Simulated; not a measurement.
# InTe: the cost of one run

Method: DFT PBEsol, scalar-relativistic.

### 1 The system as given

It takes space group Fm-3m (No. 225, cubic). Conventional cell: a = 5.770 Å, b = 5.770 Å, c = 5.770 Å, α = 90.00°, β = 90.00°, γ = 90.00°. In (site symmetry m-3m) is surrounded by 6 Te at 2.88 Å. Te (site symmetry m-3m) is surrounded by 6 In at 2.88 Å.

Structure file:

```cif
data_structure
_symmetry_space_group_name_H-M 'P 1'
_symmetry_Int_Tables_number 1
_cell_length_a 4.0800
_cell_length_b 4.0800
_cell_length_c 4.0800
_cell_angle_alpha 60.000
_cell_angle_beta 60.000
_cell_angle_gamma 60.000
_cell_volume 48.03
loop_
_atom_site_label
_atom_site_type_symbol
_atom_site_fract_x
_atom_site_fract_y
_atom_site_fract_z
_atom_site_occupancy
In1 In 0.00000 0.00000 0.00000 1
Te1 Te 0.50000 0.50000 0.50000 1
```

The cell comes from a crystallographic database entry that wasn't checked; take it as a given geometry, which may be far from equilibrium.

Atoms are numbered in the order of the input: In1, Te2.

### 2 Full-potential LAPW

The input, input.yaml:

```yaml
crystal:
  lattice:
    - [0.0, 2.885, 2.885]
    - [2.885, 0.0, 2.885]
    - [2.885, 2.885, 0.0]
  atoms:
    - { symbol: In, position: [0.0, 0.0, 0.0] }
    - { symbol: Te, position: [0.5, 0.5, 0.5] }
kpoints:
  mp_grid: { grid: [10, 10, 10] }
  band_path:
    path:
      - [0.0, 0.0, 0.0]
      - [0.5, 0.0, 0.5]
      - [0.625, 0.25, 0.625]
      - [0.375, 0.375, 0.75]
      - [0.0, 0.0, 0.0]
      - [0.5, 0.5, 0.5]
      - [0.5, 0.25, 0.75]
      - [0.5, 0.0, 0.5]
    npoints: 14
scf:
  occupations: { method: fermi_dirac, width: 0.03 }
hamiltonian:
  xc: pbesol
  pseudopotentials: { kind: all_electron, lapw: { basis_error: 0.0005 } }
output:
  forces: true
  stress: true
  eigenvalues: true
  populations: true
  dos: { projected: true, de: 0.2, e_range: [-14, 8] }
```

Command:

```console
$ dft run input.yaml --threads 1 --pin off --max-ram 3072MiB --backend cpu --events-out ev --progress --plain --runs-dir out
```

Q: Estimate wall time and peak memory on 1 thread of Arm Neoverse V2, shared host.

About 25 s, with a peak of 0.39 GiB.
